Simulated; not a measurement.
**One structure, 3 elements: ZnGa2S4, ZnGa2Se4, ZnGa2Te4**

Plane-wave DFT with scalar-relativistic PAW potentials, cutoff 420 eV, Γ-centred meshes chosen by cell and gap, Gaussian smearing with energies taken to zero width. Every cell was relaxed (cell and atoms) in a run of its own, within the symmetry of its start. Functional: PBE.

All members share space group I-4 and the same sites; only the element on one set of sites changes (S, Se, Te). Members needn't be the stable form of their composition. Energies over the elements, where given, are against the elements' standard states in the same functional (H₂, N₂, O₂ and halogens uncorrected, Hg as a solid). The first member:

Space group I-4 (No. 82). a = 5.370 Å, b = 5.370 Å, c = 10.507 Å, α = 90.00°, β = 90.00°, γ = 90.00°
| atom | site | symmetry | x | y | z |
| --- | --- | --- | --- | --- | --- |
| Zn | 2d | -4.. | 0.5000 | 0.0000 | 0.2500 |
| Ga | 2a | -4.. | 0.0000 | 0.0000 | 0.0000 |
| Ga | 2c | -4.. | 0.0000 | 0.5000 | 0.2500 |
| S | 8g | 1 | 0.2506 | 0.2590 | 0.1199 |

| compound | V (Å³/atom) | a (Å) | c (Å) | gap on mesh (eV) | energy over elements (eV/atom) |
| --- | --- | --- | --- | --- | --- |
| ZnGa2S4 | 21.64 | 5.370 | 10.507 | 2.24 | -0.741 |
| ZnGa2Te4 | 31.59 | 6.065 | 12.021 | 1.04 | -0.383 |

Task: Predict the member with Se.

Result: V (Å³/atom) 25.05, a (Å) 5.629, c (Å) 11.068, gap on mesh (eV) 1.39, energy over elements (eV/atom) -0.648. Interpolating linearly in period between S and Te would give 26.62 Å³/atom (6.3 % too large) and a gap of 1.64 eV, with -0.562 eV/atom over the elements. Over the whole series the volume grows at each step down the group; the gap narrows; binding against the elements weakens. The p levels of the anion rise down the group and lift the valence band, the usual cause of such narrowing. Less electronegative, larger anions gain less from charge transfer and lattice energy, in line with the weaker binding.

Spin-orbit coupling is left out, which matters for the bands of heavy elements.

Cost: 8 timed runs behind this (inputs of 2 to 32 atoms) took 9.8 s to 3.4 min of wall time each (median 27 s), on 1 to 10 threads of various Arm Neoverse and Intel Xeon processors (where recorded). Launch command of the longest: `dft run input.yaml --threads 2 --pin off --max-ram 5120MiB --backend cpu --events-out ev --progress --plain --runs-dir out`. Some hosts were shared, and the program was a development build.
